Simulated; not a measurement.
# Li2O (Fm-3m): settings compared

One crystal, Li2O, is run at these levels: PBEsol+D3(BJ), PBEsol+D4; tasks: relaxation of cell and atoms.

Program: an electronic-structure code. These are calculated values, not measurements. Logs are shortened: lines on timing, memory, paths and dates and some standing lists are left out, and cuts for length are marked.

## (1) The crystal as given

It takes space group Fm-3m (No. 225, cubic). The conventional cell has a = 4.654 Å, b = 4.654 Å, c = 4.654 Å, α = 90.00°, β = 90.00°, γ = 90.00°. O (site symmetry m-3m) has 8 Li at 2.02 Å as nearest neighbours. Li (site symmetry -43m) has 4 O at 2.02 Å as nearest neighbours.

The cell comes from a database or a generator and needn't be the stable form of this composition.

## (2) Relaxation of cell and atoms, PBEsol+D3(BJ)

The input, input.yaml:

```yaml
crystal:
  lattice:
    - [0.0, 2.3268543819, 2.3268543819]
    - [2.3268543819, 0.0, 2.3268543819]
    - [2.3268543819, 2.3268543819, 0.0]
  atoms:
    - { symbol: O, position: [0.0, 0.0, 0.0] }
    - { symbol: Li, position: [0.25, 0.25, 0.25] }
    - { symbol: Li, position: [0.75, 0.75, 0.75] }
hamiltonian:
  xc: pbesol
  pseudopotentials: { kind: paw }
  dispersion: d3bj
kpoints:
  mp_grid: { grid: [10, 10, 10] }
scf:
  occupations: { method: fermi_dirac, width: 0.05 }
output:
  forces: true
  stress: true
  write_density: true
  write_potential: true
  elf: true
  volumetric_format: npy
relax:
  f_tol: 0.01
  max_steps: 40
  cell: { stress_tol: 0.05 }
```

Potentials or basis: built-in PAW.

Started as:

```
$ dft run input.yaml --threads 2 --pin off --max-ram 5632MiB --backend cpu --events-out ev --progress --plain --runs-dir out
```

Log:

```text
Warning: RAYON_NUM_THREADS=2 ignored (pool sized by the plan → 2); use --threads N
Engine: dft, x86_64-unknown-linux-gnu
Pseudopotentials: kind: paw
Pseudopotential: O, paw, valence charge 6, recommended cutoff 420 eV (normal), O.paw
Pseudopotential: Li, paw, valence charge 3, recommended cutoff 420 eV (normal), Li.paw
Functional definition: PBEsol
  exchange = pbesol_x
  correlation = pbesol_c
Crystal: 3 atoms, lattice volume = 25.196 Å³
Basis set: ecut = 420 eV, 531 PW (Γ), exchange–correlation on 48×48×48 points (8 copies of the dense FFT grid, shifted against one another)
Bands: 10, of which v1, the nominal top of the filled ones, is band 6 counted from 1 (5 counted from 0)
Symmetry: 48 space group operations
Space group: Fm-3m (ITA 225), of the structure as read, at distance tolerance 2.9e-5 Å
k-points: 47 of 1000
Non-local potential: O, projectors of the file, l = 0: 2, l = 1: 2, l = 2: 1
Non-local potential: Li, projectors of the file, l = 0: 3, l = 1: 2, l = 2: 1
PAW form: soft (Blöchl's): semilocal exchange-correlation on the pseudo side does not see the compensation charge
PAW frozen core: O, regenerated for the run's functional, and the local potential with it (the file was generated under x = pbe(κ = 0.804, μ = 0.2195149727645171), c = pbe(β = 0.06672455060314922))
PAW one-centre angular grid: O, 110 points (default); XC on 64 Gauss nodes
PAW one-centre angular grid: Li, 110 points (default); XC on 64 Gauss nodes
Initial density: superposition of atomic densities (neutral atoms: chi_scale 0, normalization atom), corrected by the library's trained network
Initial wavefunctions: pseudopotential atomic-orbital guess
Functional: x = pbesol(κ = 0.804, μ = 0.12345679012345678), c = pbesol(β = 0.046)
SCF iter   1: F=—  HF=-970.524879 eV  |F-HF|=—  |Δ(HF+E_count)|=         —  Δρ=1.29e-2  dr2=3.59e-2  ethr=1.77e-3  ⟨swp⟩=4.9  Hψ=2619  notcnv=0
preconditioner: auto → none  [insulator: Δε(μ)=4.608 eV  Ē_g=15.482 eV  σ=0.050 eV  W_gap=1.00  n_scr=8 (ndim 8)  ℏωp=20.9 eV  f_vac=0.000  D(μ)=0.00/eV (n_scr^D=0)  ε∞_Penn≈2.8]
SCF iter   2: F=—  HF=-970.514986 eV  |F-HF|=—  |Δ(HF+E_count)|=   9.89e-3  Δρ=4.14e-3  dr2=4.47e-3  ethr=2.99e-4  ⟨swp⟩=2.0  Hψ=998  notcnv=0
SCF iter   3: F=—  HF=-970.513821 eV  |F-HF|=—  |Δ(HF+E_count)|=   1.17e-3  Δρ=5.89e-4  dr2=3.14e-5  ethr=3.72e-5  ⟨swp⟩=2.5  Hψ=673  notcnv=0
SCF iter   4: F=—  HF=-970.513808 eV  |F-HF|=—  |Δ(HF+E_count)|=   1.30e-5  Δρ=1.78e-4  dr2=6.14e-6  ethr=2.61e-7  ⟨swp⟩=2.3  Hψ=645  notcnv=0
iter 5 did not close the SCF: its close was put off for the readings that it lacked (scf_convergence_deferred on its scf_iter line)
SCF iter   5: F=-970.513806 eV  HF=-970.513806 eV  |F-HF|=9.79e-10  |Δ(HF+E_count)|=   1.57e-6  Δρ=4.46e-6  dr2=3.74e-9  ethr=5.12e-8  ⟨swp⟩=2.2  Hψ=619  notcnv=0
SCF iter   6: F=-970.513806 eV  HF=-970.513806 eV  |F-HF|=2.77e-11  |Δ(HF+E_count)|=   1.17e-9  Δρ=1.11e-6  dr2=1.96e-10  ethr=3.12e-11  ⟨swp⟩=3.6  Hψ=1928  notcnv=0
SCF 1 converged in 6 iterations: F = -970.513806 eV  dr2 = 1.96e-10
relax step   1: F+E_penalty+E_count = -970.51380600 eV  Δ(F+E_penalty+E_count) = +0.000e0 eV  max|allowed force component| = 3.084e-17 eV/Å  Δτ_max = 0.0000 Å  P = -7.810 GPa  Ω = 25.196 Å³  (6 SCF iters, dr2 threshold 1.00e-7 eV, accepted)
Crystal: 3 atoms, lattice volume = 24.373 Å³
Initial density: handed on by an earlier stage of this run
Initial wavefunctions: those handed on with the density
iter 1 solved again at ethr=9.13e-6 eV; its pass at ethr=3.10e-3 eV (dr2=1.10e-3 eV) is discarded
SCF iter   1: F=—  HF=-970.551012 eV  |F-HF|=—  |Δ(HF+E_count)|=         —  Δρ=2.36e-3  dr2=1.22e-3  ethr=9.13e-6  ⟨swp⟩=1.1  Hψ=3498  notcnv=0
preconditioner: auto → none  [insulator: Δε(μ)=4.875 eV  Ē_g=15.902 eV  σ=0.050 eV  W_gap=1.00  n_scr=8 (ndim 8)  ℏωp=21.3 eV  f_vac=0.000  D(μ)=0.00/eV (n_scr^D=0)  ε∞_Penn≈2.8]
SCF iter   2: F=—  HF=-970.550857 eV  |F-HF|=—  |Δ(HF+E_count)|=   1.55e-4  Δρ=7.88e-4  dr2=1.71e-4  ethr=9.13e-6  ⟨swp⟩=1.8  Hψ=601  notcnv=0
SCF iter   3: F=—  HF=-970.550862 eV  |F-HF|=—  |Δ(HF+E_count)|=   4.15e-6  Δρ=1.14e-4  dr2=3.75e-6  ethr=1.43e-6  ⟨swp⟩=2.3  Hψ=628  notcnv=0
iter 4 did not close the SCF: its close was put off for the readings that it lacked (scf_convergence_deferred on its scf_iter line)
SCF iter   4: F=-970.550863 eV  HF=-970.550863 eV  |F-HF|=1.84e-9  |Δ(HF+E_count)|=   1.40e-6  Δρ=5.32e-6  dr2=3.01e-9  ethr=3.13e-8  ⟨swp⟩=2.3  Hψ=648  notcnv=0
iter 5 did not close the SCF: its close was put off for the readings that it lacked (scf_convergence_deferred on its scf_iter line)
SCF iter   5: F=-970.550863 eV  HF=-970.550863 eV  |F-HF|=6.50e-11  |Δ(HF+E_count)|=   1.46e-9  Δρ=7.77e-7  dr2=6.42e-11  ethr=2.50e-11  ⟨swp⟩=2.1  Hψ=655  notcnv=0
SCF iter   6: F=-970.550863 eV  HF=-970.550863 eV  |F-HF|=2.27e-13  |Δ(HF+E_count)|=  6.92e-11  Δρ=3.53e-8  dr2=8.99e-14  ethr=1.00e-12  ⟨swp⟩=3.0  Hψ=1695  notcnv=0
[... 64 lines left out ...]
iter 5 did not close the SCF: its close was put off for the readings that it lacked (scf_convergence_deferred on its scf_iter line)
SCF iter   5: F=-970.580021 eV  HF=-970.580021 eV  |F-HF|=3.41e-13  |Δ(HF+E_count)|=  4.67e-11  Δρ=1.31e-7  dr2=1.77e-12  ethr=1.00e-12  ⟨swp⟩=1.8  Hψ=656  notcnv=0
SCF iter   6: F=-970.580021 eV  HF=-970.580021 eV  |F-HF|=1.14e-13  |Δ(HF+E_count)|=  1.14e-13  Δρ=7.23e-9  dr2=8.58e-15  ethr=1.00e-12  ⟨swp⟩=3.0  Hψ=1567  notcnv=0
SCF 7 converged in 6 iterations: F = -970.580021 eV  dr2 = 8.58e-15
relax step   7: F+E_penalty+E_count = -970.58002100 eV  Δ(F+E_penalty+E_count) = -4.602e-4 eV  max|allowed force component| = 3.778e-17 eV/Å  Δτ_max = 0.0000 Å  P = +0.008 GPa  Ω = 22.717 Å³  energy of the carried Pulay correction = +3.452e-4 eV  (6 SCF iters, dr2 threshold 3.00e-7 eV, accepted)
iter 1 solved again at ethr=4.26e-7 eV; its pass at ethr=3.10e-3 eV (dr2=5.11e-5 eV) is discarded
SCF iter   1: F=—  HF=-970.579639 eV  |F-HF|=—  |Δ(HF+E_count)|=         —  Δρ=4.15e-5  dr2=6.15e-8  ethr=4.26e-7  ⟨swp⟩=2.0  Hψ=3665  notcnv=0
eigensolver tolerance schedule: the retry pair's looser diagonalisation over-reported the residual by 829.36 of it (diagonalisation noise at 0.13 of the residual, at the tolerance the schedule requests for it); recorded, not acted on — ethr = c·dr2/N_el stays at c = 1.0e-1
preconditioner: auto → none  [insulator: Δε(μ)=4.980 eV  Ē_g=16.526 eV  σ=0.050 eV  W_gap=1.00  n_scr=8 (ndim 8)  ℏωp=22.0 eV  f_vac=0.000  D(μ)=0.00/eV (n_scr^D=0)  ε∞_Penn≈2.8]
SCF iter   2: F=—  HF=-970.579629 eV  |F-HF|=—  |Δ(HF+E_count)|=   9.86e-6  Δρ=1.82e-5  dr2=9.15e-9  ethr=5.13e-10  ⟨swp⟩=2.0  Hψ=752  notcnv=0
SCF iter   3: F=—  HF=-970.579629 eV  |F-HF|=—  |Δ(HF+E_count)|=   1.85e-8  Δρ=3.45e-6  dr2=3.00e-10  ethr=7.62e-11  ⟨swp⟩=2.5  Hψ=637  notcnv=0
iter 4 did not close the SCF: its close was put off for the readings that it lacked (scf_convergence_deferred on its scf_iter line)
SCF iter   4: F=-970.579629 eV  HF=-970.579629 eV  |F-HF|=4.32e-12  |Δ(HF+E_count)|=  9.29e-10  Δρ=2.12e-7  dr2=3.26e-12  ethr=2.50e-12  ⟨swp⟩=2.0  Hψ=658  notcnv=0
iter 5 did not close the SCF: its close was put off for the readings that it lacked (scf_convergence_deferred on its scf_iter line)
SCF iter   5: F=-970.579629 eV  HF=-970.579629 eV  |F-HF|=1.14e-13  |Δ(HF+E_count)|=  5.68e-12  Δρ=1.60e-8  dr2=2.55e-14  ethr=1.00e-12  ⟨swp⟩=1.0  Hψ=470  notcnv=0
iter 6 did not close the SCF: its close was put off for the readings that it lacked (scf_convergence_deferred on its scf_iter line)
SCF iter   6: F=-970.579629 eV  HF=-970.579629 eV  |F-HF|=0.00e0  |Δ(HF+E_count)|=    0.00e0  Δρ=1.42e-9  dr2=1.52e-16  ethr=1.00e-12  ⟨swp⟩=1.0  Hψ=470  notcnv=0
iter 7 did not close the SCF: its close was put off for the readings that it lacked (scf_convergence_deferred on its scf_iter line)
SCF iter   7: F=-970.579629 eV  HF=-970.579629 eV  |F-HF|=1.14e-13  |Δ(HF+E_count)|=  1.14e-13  Δρ=1.93e-10  dr2=3.98e-18  ethr=1.00e-12  ⟨swp⟩=1.0  Hψ=470  notcnv=0
SCF iter   8: F=-970.579629 eV  HF=-970.579629 eV  |F-HF|=2.27e-13  |Δ(HF+E_count)|=  2.27e-13  Δρ=4.67e-11  dr2=2.91e-19  ethr=1.00e-12  ⟨swp⟩=1.0  Hψ=1130  notcnv=0
SCF 8 converged in 8 iterations: F = -970.579629 eV  dr2 = 2.91e-19
relax step   8: F+E_penalty+E_count = -970.57962866 eV  Δ(F+E_penalty+E_count) = +3.923e-4 eV  max|allowed force component| = 6.399e-17 eV/Å  Δτ_max = 0.0000 Å  P = -0.008 GPa  Ω = 22.717 Å³  stress off target by 8.23e-3 GPa  SCF on the basis re-selected at this cell (its energy is not comparable with the rows above)  (8 SCF iters)
basis re-selected at this cell: Δ(F+E_penalty+E_count) = +3.923e-4 eV, ΔP = -0.016 GPa vs the last step (what re-selecting the basis moved, of the pressure what is left beyond the Pulay correction that the steps carried, after the strain that the cell walked since its last selection, with what the two solves' SCF thresholds leave and, on support functions, any second-order correction that the steps lacked; it is no measure of the basis error at this ecutwfc). This SCF's stress stands 8.23e-3 GPa from its target on what of the cell is left free (relax.cell.stress_tol is 5.00e-2 GPa) and its largest allowed force component is 6.40e-17 eV/Å (relax.f_tol is 1.00e-2 eV/Å): within both
SCF converged after 8 iterations
Free energy (F): -970.579629 eV
Harris-Foulkes:  -970.579629 eV  (|F-HF|=2.27e-13)
Internal energy: -970.579629 eV  (E = F + TS)
E sigma→0 (E₀):  -970.579629 eV
Fermi energy:    5.923972 eV
--- Per-component energies (eV) ---
  E_band       = -165.385418
  E_kinetic    = 223.845180
  E_local      = -546.929823  (includes V_loc(G=0)·N_el)
  E_nonlocal   = -17.385028
  E_hartree    = 179.433342
  E_xc         = -96.670308
  E_vxc        = -124.506743  (∫ρ·V_xc dr)
  E_paw        = -191.812747  (= ΣΔE_a)
  E_vpaw       = -59.278190  (= ΣTr[D̂ρ^β])
  E_aug_tail   = 0.002503  (compensation charges beyond the density's cutoff)
  E_ewald      = -520.379259
  E_disp       = -0.718776  (pairwise vdW)
  E_core_change = 0.035288  (= ΣΔE_core)
  E_smearing   = -0.000000  (= −TS)
  E_closure    = 0.000000  (closes the sum)
  Σ components = -970.579629   (vs F -970.579629, Δ=0.00e0)
--- Forces (eV/Å), atoms counted from 1 ---
  atom   1  O     -0.00000000     0.00000000    -0.00000000
  atom   2  Li     0.00000000     0.00000000     0.00000000
  atom   3  Li    -0.00000000    -0.00000000     0.00000000
  max |Σ_I F_I| component: 4.63e-17 eV/Å
--- Stress (GPa, compression-positive) ---
       -0.008227      -0.000000      -0.000000
       -0.000000      -0.008227      -0.000000
       -0.000000      -0.000000      -0.008227
  P = ⅓ Tr σ = -0.0082 GPa (-0.082 kbar)
--- Band table (eV; the first three rows and the last of 47) ---
  k-point 0: bands = ["-38.7427", "-38.2918", "-12.0820", "3.3938", "3.3938", "3.3938", "9.1663", "15.6765", "15.6765", "15.6765"]
  k-point 1: bands = ["-38.7296", "-38.3010", "-12.0630", "3.0283", "3.3410", "3.3410", "9.4356", "15.7337", "15.8362", "15.8362"]
  k-point 2: bands = ["-38.6924", "-38.3283", "-12.0110", "2.1803", "3.2072", "3.2072", "10.1225", "15.7506", "16.1270", "16.1270"]
  k-point 46: bands = ["-38.5120", "-38.4668", "-11.8062", "1.3787", "1.7711", "1.8088", "10.4035", "14.7321", "18.1240", "18.5841"]
--- Relaxed structure (6 steps of the walk, 6 accepted, 2 SCFs on fresh bases) ---
  F+E_penalty+E_count = -970.57962866 eV   max|allowed force component| = 6.399e-17 eV/Å   (the final SCF, on the basis selected at the relaxed cell)
  cell:  # Å, volume = 22.7166 Å³
    - [-2.388455640419808e-34, 2.2478699185657534, 2.2478699185657534]
    - [2.2478699185657534, -2.9171004888327258e-33, 2.2478699185657534]
    - [2.2478699185657534, 2.2478699185657534, 2.6909933548729832e-33]
  atoms:
    - { symbol: O, position: [8.614656881015262e-35, -1.8817169617497055e-34, -2.3717249678258027e-34] }
    - { symbol: Li, position: [0.25, 0.25, 0.25] }
    - { symbol: Li, position: [0.75, 0.75, 0.75] }
```

Run time: 2 s. Hardware: 2 threads of Intel Xeon 6975P-C (Granite Rapids), shared host; peak memory 0.42 GiB.

What came out:

* Free energy: -970.5796 eV
* Relaxed volume: 7.57 Å³/atom
* Relaxed cell: a = 3.179 Å, b = 3.179 Å, c = 3.179 Å, α = 60.00°, β = 60.00°, γ = 60.00°
* Space group after relaxing (to 0.05 Å): Fm-3m (No. 225)
* Energy gained by relaxing: 21.9 meV/atom
* Ionic steps: 8
* Pressure after relaxing: 0.0 GPa
* Band gap on the k mesh: 4.98 eV, indirect (least direct gap 5.77 eV)

Step by step:
```
step  energy change (eV)  largest force (eV/Å)  volume (Å³)
   1              0.0000                0.0000        25.20
   2             -0.0371                0.0000        24.37
   3             -0.0708                0.0000        22.61
   4             -0.0705                0.0000        22.83
   5             -0.0706                0.0000        22.81
   6             -0.0658                0.0000        22.81
   7             -0.0662                0.0000        22.72
   8             -0.0658                0.0000        22.72
```

Final structure:
```yaml
crystal:
  lattice:
    - [0.00000, 2.24787, 2.24787]
    - [2.24787, 0.00000, 2.24787]
    - [2.24787, 2.24787, 0.00000]
  atoms:
    - { symbol: O, position: [0.00000, 0.00000, 0.00000] }
    - { symbol: Li, position: [0.25000, 0.25000, 0.25000] }
    - { symbol: Li, position: [0.75000, 0.75000, 0.75000] }
```

Levels at points of the mesh, in eV from the valence-band top:
```tsv
k point	band 3	band 4	band 5	band 6	band 7	band 8	band 9	band 10
(0.00, 0.00, 0.00)	-15.48	0.00	0.00	0.00	5.77	12.28	12.28	12.28
(0.00, 0.00, -0.50)	-15.25	-3.01	-0.50	-0.50	9.63	10.55	12.39	12.39
(0.00, -0.50, -0.50)	-15.22	-1.67	-1.55	-1.55	4.98	14.21	14.21	15.72
```

Caveat: the plane-wave basis is chosen anew once the cell has moved, so the energies of steps on either side of that aren't comparable; the pressure holds a Pulay correction of +0.6 GPa for the finite cutoff; the PAW data sets come from PBE, with cores solved anew for the run's functional, which leaves a small shift of forces and pressure.

## (3) Relaxation of cell and atoms, PBEsol+D4

input.yaml: that of step 2 with these lines changed.

```diff
@@ -12,3 +12,3 @@
   pseudopotentials: { kind: paw }
-  dispersion: d3bj
+  dispersion: d4
 kpoints:
```

Potentials or basis: built-in PAW.

Started as:

```
$ dft run input.yaml --threads 2 --pin off --max-ram 5632MiB --backend cpu --events-out ev --progress --plain --runs-dir out
```

Wall time 3.2 s (2 threads of Intel Xeon 6975P-C (Granite Rapids), shared host); peak memory 0.42 GiB.

The run converged. Its results:

| Item | Value |
| --- | --- |
| Free energy | -970.0159 eV |
| Relaxed volume | 7.91 Å³/atom |
| Relaxed cell | a = 3.226 Å, b = 3.226 Å, c = 3.226 Å, α = 60.00°, β = 60.00°, γ = 60.00° |
| Space group after relaxing (to 0.05 Å) | Fm-3m (No. 225) |
| Energy gained by relaxing | 7.2 meV/atom |
| Ionic steps | 7 |
| Pressure after relaxing | 0.0 GPa |
| Band gap on the k mesh | 4.90 eV, indirect (least direct gap 5.43 eV) |

The path:
| step | energy change (eV) | largest force (eV/Å) | volume (Å³) |
| --- | --- | --- | --- |
| 1 | 0.0000 | 0.0000 | 25.20 |
| 2 | -0.0128 | 0.0000 | 24.72 |
| 3 | -0.0250 | 0.0000 | 23.75 |
| 4 | -0.0248 | 0.0000 | 23.81 |
| 5 | -0.0214 | 0.0000 | 23.81 |
| 6 | -0.0217 | 0.0000 | 23.74 |
| 7 | -0.0215 | 0.0000 | 23.74 |

Final structure:
```cif
data_structure
_symmetry_space_group_name_H-M 'P 1'
_symmetry_Int_Tables_number 1
_cell_length_a 3.2260
_cell_length_b 3.2260
_cell_length_c 3.2260
_cell_angle_alpha 60.000
_cell_angle_beta 60.000
_cell_angle_gamma 60.000
_cell_volume 23.74
loop_
_atom_site_label
_atom_site_type_symbol
_atom_site_fract_x
_atom_site_fract_y
_atom_site_fract_z
_atom_site_occupancy
O1 O 0.00000 0.00000 0.00000 1
Li1 Li 0.25000 0.25000 0.25000 1
Li2 Li 0.75000 0.75000 0.75000 1
```

Levels at points of the mesh, in eV from the valence-band top:
```
             k point  band 2  band 3  band 4  band 5  band 6  band 7  band 8  band 9  band 10
  (0.00, 0.00, 0.00)  -41.82  -15.41    0.00    0.00    0.00    5.43   12.03   12.03    12.03
 (0.00, 0.00, -0.50)  -42.00  -15.18   -2.90   -0.47   -0.47    9.33   10.09   12.15    12.15
(0.00, -0.50, -0.50)  -41.93  -15.14   -1.64   -1.47   -1.47    4.90   13.78   13.78    15.11
```

Caveat: the plane-wave basis is chosen anew once the cell has moved, so the energies of steps on either side of that aren't comparable; the pressure holds a Pulay correction of +0.6 GPa for the finite cutoff; the PAW data sets come from PBE, with cores solved anew for the run's functional, which leaves a small shift of forces and pressure.
